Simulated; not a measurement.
# Zn under changes of volume

One of the cells (15.169 Å³/atom); the others are scaled copies at fixed shape and fractional positions:

```
CELL_PARAMETERS angstrom
0.00000 1.96478 1.96478
1.96478 0.00000 1.96478
1.96478 1.96478 0.00000
ATOMIC_POSITIONS crystal
Zn 0.00000 0.00000 0.00000
```

This isn't the form of Zn at room conditions, which is hcp.

* Program: an electronic-structure code
* Functional: r2SCAN
* Potentials or basis: all-electron LAPW, scalar-relativistic
* Cutoff: 240 eV (chosen from the basis error)
* Basis error allowed: 0.001 eV/atom
* k mesh: 12 × 12 × 12
* Occupations: fermi-dirac, width 0.05 eV
* Spin: no spin polarisation

| volume (Å³/atom) | energy over the lowest point (meV/atom) | pressure (GPa) |
| --- | --- | --- |
| 14.259 | 0.00 | -0.1 |
| 14.563 | ? | ? |
| 14.866 | 6.86 | -3.3 |
| 15.169 | 14.38 | -4.6 |
| 15.473 | 24.21 | -5.7 |
| 15.776 | 36.03 | -6.7 |
| 16.080 | 49.59 | -7.6 |

What does the run at 14.563 Å³/atom give?

Energy over the lowest point 1.95 meV/atom; pressure -1.8 GPa.

Worked out: A Birch-Murnaghan fit of order 3 (a polynomial in V^(-2/3)) to the other rows has its minimum at 14.23 Å³/atom, just outside them, with B0 = V·E''(V) = 86 GPa and B' = 5.3. It gives 1.94 meV/atom at 14.563 Å³/atom, against the run's 1.95, and -dE/dV = -1.8 GPa, against -1.8.

Energies are extrapolated to zero smearing.

Time and hardware: 6 timed runs behind this (r2SCAN single point) took 5.4 to 5.9 s of wall time each (median 5.8 s), on one thread of Arm Neoverse V1. Launch command: `dft run input.yaml --threads 1 --pin off --max-ram 3072MiB --backend cpu --events-out ev --progress --plain --runs-dir out`. The hosts were shared, so the times are rough. The program was a development build.
